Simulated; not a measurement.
Crystal: Zr2CN.

```
CELL_PARAMETERS angstrom
1.64498 0.94973 5.37262
-1.64498 0.94973 5.37262
0.00000 -1.89946 5.37262
ATOMIC_POSITIONS crystal
Zr 0.25093 0.25093 0.25093
Zr 0.74907 0.74907 0.74907
N 0.50000 0.50000 0.50000
C 0.00000 0.00000 0.00000
```

The cell comes from a database or a generator and needn't be the stable form of this composition.

Base run:

- Program: an electronic-structure code
- Functional: PBEsol
- Potentials or basis: built-in PAW
- Cutoff: 420 eV
- Density cutoff: 1680 eV
- k mesh: 9 × 9 × 9
- Occupations: fermi-dirac, width 0.05 eV
- Spin: no spin polarisation
- Hubbard terms: Zr d U = 5 eV

Its results: band gap on the k mesh none (metal or under the smearing width); pressure 0.6 GPa; largest force 0.050 eV/Å.

Q: After a change of settings the same cell gave: band gap on the k mesh none (metal or under the smearing width); pressure -3.5 GPa; largest force 0.032 eV/Å. Which change was it?
A. spin from no spin polarisation to spin-orbit coupling, no magnetisation; hubbard terms from Zr d U = 5 eV to none; hubbard projectors from ortho-atomic (the default) to none; potential files from those of the base run to others of the same set
B. hubbard terms from Zr d U = 5 eV to Zr d U = 2 eV
C. functional from PBEsol to LDA; hubbard terms from Zr d U = 5 eV to none; hubbard projectors from ortho-atomic (the default) to none
D. k mesh from 9 × 9 × 9 to 5 × 5 × 5; hubbard terms from Zr d U = 5 eV to none; hubbard projectors from ortho-atomic (the default) to none

A: B.

Caveats: U without spin polarisation on a metal has little footing; the PAW data sets come from PBE, with cores solved anew for the run's functional, which leaves a small shift of forces and pressure.

Not every run made on this cell is shown here.

Cost: 10 timed runs behind this (inputs of 4 atoms) took 1.8 to 14 s of wall time each (median 4.1 s), on 2 threads of various AMD EPYC and Intel Xeon processors. Among them: PBEsol band structure (2 runs), 1.8 to 3.1 s each; PBEsol+U band structure (5 runs), 3.7 to 4.3 s each; LDA band structure, 6.3 s; PBEsol band structure with spin-orbit coupling, 14 s. This isn't a like-for-like benchmark. The hosts were shared, so the times are rough. The program was a development build.
